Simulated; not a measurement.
Theory: DFT PBE, scalar-relativistic, plane waves, PAW. Settings: cutoff 420 eV, Γ-centred meshes spaced at most about 0.3 Å⁻¹, and about 0.25 Å⁻¹ or finer for metals (2π included), Gaussian smearing. Spin is collinear.

Temperature and zero-point effects are left out.

Two relaxed structures of Ba2RuO4:

A. (parallel moments up to 1.4 μB)

```cif
data_structure
_symmetry_space_group_name_H-M 'P4/mmm'
_symmetry_Int_Tables_number 123
_cell_length_a 4.6251
_cell_length_b 4.6251
_cell_length_c 6.8134
_cell_angle_alpha 90.000
_cell_angle_beta 90.000
_cell_angle_gamma 90.000
_cell_volume 145.75
loop_
_atom_site_label
_atom_site_type_symbol
_atom_site_symmetry_multiplicity
_atom_site_Wyckoff_symbol
_atom_site_fract_x
_atom_site_fract_y
_atom_site_fract_z
_atom_site_occupancy
Ba1 Ba 1 d 0.50000 0.50000 0.50000 1
Ba2 Ba 1 a 0.00000 0.00000 0.00000 1
Ru1 Ru 1 c 0.50000 0.50000 0.00000 1
O1 O 2 g 0.00000 0.00000 0.39361 1
O2 O 2 f 0.50000 0.00000 0.00000 1
```

B. (parallel moments up to 0.3 μB)

```cif
data_structure
_symmetry_space_group_name_H-M 'P-62m'
_symmetry_Int_Tables_number 189
_cell_length_a 7.3030
_cell_length_b 7.3030
_cell_length_c 3.6078
_cell_angle_alpha 90.000
_cell_angle_beta 90.000
_cell_angle_gamma 120.000
_cell_volume 166.64
loop_
_atom_site_label
_atom_site_type_symbol
_atom_site_symmetry_multiplicity
_atom_site_Wyckoff_symbol
_atom_site_fract_x
_atom_site_fract_y
_atom_site_fract_z
_atom_site_occupancy
Ba1 Ba 2 d 0.33333 0.66667 0.50000 1
Ru1 Ru 1 a 0.00000 0.00000 0.00000 1
O1 O 1 b 0.00000 0.00000 0.50000 1
O2 O 3 g 0.34739 0.00000 0.50000 1
```

Question: Which would you expect to be lower, and how large is the difference?

Answer: A is lower, by 144 meV/atom. A has space group P4/mmm (No. 123), 20.8 Å³/atom and no gap on its mesh; B has space group P-62m (No. 189), 23.8 Å³/atom and no gap. Counting O atoms around Ba and Ru (those within 1.25 times the shortest such distance or 1.15 times the sum of covalent radii; a plus sign parts nearer from farther groups; the shortest distance is added where it is long for a bond; a slash parts the counts of unlike sites), A has Ba 4+2/8+8 from 3.3 Å, Ru 4 and B has Ba 3, Ru 2. A holds O–O pairs (shortest 1.45 Å, as in peroxide); in B the shortest O–O distance is 2.54 Å. The denser one is the lower, and pressure would at first widen the difference. In A, around Ba on its first site lie 8 O at 3.35 Å, 2 Ru at 3.41 Å and 8 O at 4.12 Å; around Ru lie 4 O at 2.31 Å and 6 Ba at 3.27–3.41 Å; O on a site of symmetry 4mm is surrounded by 1 O at 1.45 Å, 1 Ba at 2.68 Å and 4 Ba at 3.35 Å; 2 more sites not described. In B, Ba is surrounded by 3 O at 2.38 Å; Ru is surrounded by 2 O at 1.80 Å; O on a site of symmetry -62m has 2 Ru at 1.80 Å and 3 O at 2.54 Å; 1 more site not described. Both come from invented guesses. The lowest form computed isn't among them: it has the K2NiF4 type, space group I4/mmm (No. 139), 15.5 Å³/atom, is reached from a Materials Project cell and lies 1.18 eV/atom below the best shown.

The magnetic state reached may not be the lowest. Cells relaxed within their symmetry can be saddle points. Some types were kept out of the candidates beforehand, so the set may lack a known form.
